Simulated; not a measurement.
**LaAs2Ru2: the effect of target pressure**

LaAs2Ru2:

```xyz
5
Lattice="-2.0903 2.0903 5.4639 2.0903 -2.0903 5.4639 2.0903 2.0903 -5.4639" Properties=species:S:1:pos:R:3 pbc="T T T"
La    0.0000    0.0000    0.0000
Ru    2.0903    0.0000    2.7319
Ru    0.0000    2.0903    2.7319
As    0.0000    0.0000    6.9686
As    0.0000    0.0000    3.9592
```

The cell is a database's computed one.

Alike in all runs:

| Property | Result |
| --- | --- |
| Program | unnamed code |
| Task | relaxation of cell and atoms |
| Functional | LDA |
| Potentials or basis | built-in PAW |
| Cutoff | 420 eV (not typed: the program's choice for these potentials) |
| k mesh | 7 × 7 × 7 |
| Occupations | fermi-dirac, width 0.05 eV |
| Spin | no spin polarisation |

Each run relaxes the cell or the atoms first.

Problem. One run gave: relaxed volume 17.97 Å³/atom. Which target pressure did it use?
A. 2 GPa
B. 5 GPa
C. 10 GPa
D. 0 GPa

Solution. D.

```tsv
target pressure	target pressure	relaxed volume (Å³/atom)
5 GPa	5 GPa	17.29
10 GPa	10 GPa	16.80
0 GPa	-	17.97
2 GPa	2 GPa	17.64
```

Caveats: the plane-wave basis is chosen anew once the cell has moved, so the energies of steps on either side of that aren't comparable; the PAW data sets come from PBE, with cores solved anew for the run's functional, which leaves a small shift of forces and pressure.

Run times: 4 timed runs behind this (LDA cell relaxation; inputs of 5 atoms) took 44 to 55 s of wall time each, on 2 threads of Arm Neoverse V1. Launch command: `dft run input.yaml --threads 2 --pin off --max-ram 5632MiB --backend cpu --events-out ev --progress --plain --runs-dir out`. The hosts were shared, so the times are rough. The program was a development build.
